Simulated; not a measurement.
# ¹⁷O NMR of the central transition in LiH₆NO₆

Cell: an entry of the Crystallography Open Database (COD) whose atoms were relaxed with PBE, the cell held.

Space group Cmcm (No. 63); a = 6.8018, b = 12.7132, c = 5.9990 Å.

| site | Wyckoff | site symmetry | x | y | z |
| --- | --- | --- | --- | --- | --- |
| Li | 4a | 2/m.. | 0.0000 | 0.0000 | 0.5000 |
| H3 | 8g | ..m | 0.7113 | 0.9185 | 0.7500 |
| H7 | 8g | ..m | 0.6932 | 0.0407 | 0.7500 |
| H11 | 8f | m.. | 0.5000 | 0.1858 | 0.6200 |
| N | 4c | m2m | 0.5000 | 0.7236 | 0.7500 |
| O17 | 8g | ..m | 0.7906 | 0.9828 | 0.7500 |
| O21 | 8f | m.. | 0.5000 | 0.6760 | 0.5667 |
| O25 | 4c | m2m | 0.5000 | 0.1388 | 0.7500 |
| O27 | 4c | m2m | 0.5000 | 0.8242 | 0.7500 |

One atom of each set is listed; the run and its k-mesh use a cell of 28 atoms with edges of 7.21, 7.21, 6.00 Å.

The numbers come from a DFT calculation (PBE, plane waves and PAW, scalar-relativistic, 420 eV cutoff, Γ-centred 4×4×4 k-points, Fermi–Dirac smearing 0.02 eV).

¹⁷O has I = 5/2 and Q = -25.58 mb (Pyykkö 2018); at 18.8 T its Larmor frequency is ν₀ = 108.6 MHz. Only the quadrupole interaction is simulated: positions count from each site's isotropic chemical shift, and J coupling is left out, as are shift anisotropy and dipolar coupling, which fast spinning averages.

Task: Simulate the second-order pattern (fast magic-angle spinning, Gaussian broadening 0.7 kHz) of site O27 (1 N at 1.28 Å; also 2 H at 1.87 Å).

Result: The calculation gives C_Q = -13.6 MHz and η = 0.75, so ν_Q = 2.04 MHz and the centre of gravity lies at -111 ppm (-12.1 kHz).

| offset (kHz) | height |
| --- | --- |
| -29.38 | 0 |
| -28.59 | 0 |
| -27.80 | 4 |
| -27.00 | 8 |
| -26.21 | 8 |
| -25.42 | 9 |
| -24.62 | 15 |
| -23.83 | 20 |
| -23.04 | 21 |
| -22.24 | 21 |
| -21.45 | 22 |
| -20.66 | 23 |
| -19.86 | 25 |
| -19.07 | 26 |
| -18.28 | 28 |
| -17.48 | 30 |
| -16.69 | 32 |
| -15.90 | 39 |
| -15.10 | 79 |
| -14.31 | 100 |
| -13.52 | 79 |
| -12.72 | 73 |
| -11.93 | 77 |
| -11.14 | 89 |
| -10.34 | 72 |
| -9.55 | 59 |
| -8.76 | 52 |
| -7.96 | 48 |
| -7.17 | 44 |
| -6.38 | 41 |
| -5.58 | 39 |
| -4.79 | 37 |
| -4.00 | 35 |
| -3.20 | 33 |
| -2.41 | 32 |
| -1.62 | 30 |
| -0.82 | 28 |
| -0.03 | 9 |
| 0.76 | 0 |
| 1.56 | 0 |

At O27 V_zz points along its bond to N (within 1°).

The entry's hydrogen positions were far off; the other atoms hardly move on relaxation.

Time and hardware: the run behind this (28 atoms in its input) took 3.9 min of wall time on one thread of Arm Neoverse V1. Launch command: `dft run input.yaml --threads 1 --pin off --max-ram 3072MiB --backend cpu --events-out ev --progress --plain --runs-dir out`. The host was shared with other jobs. The program was a development build.
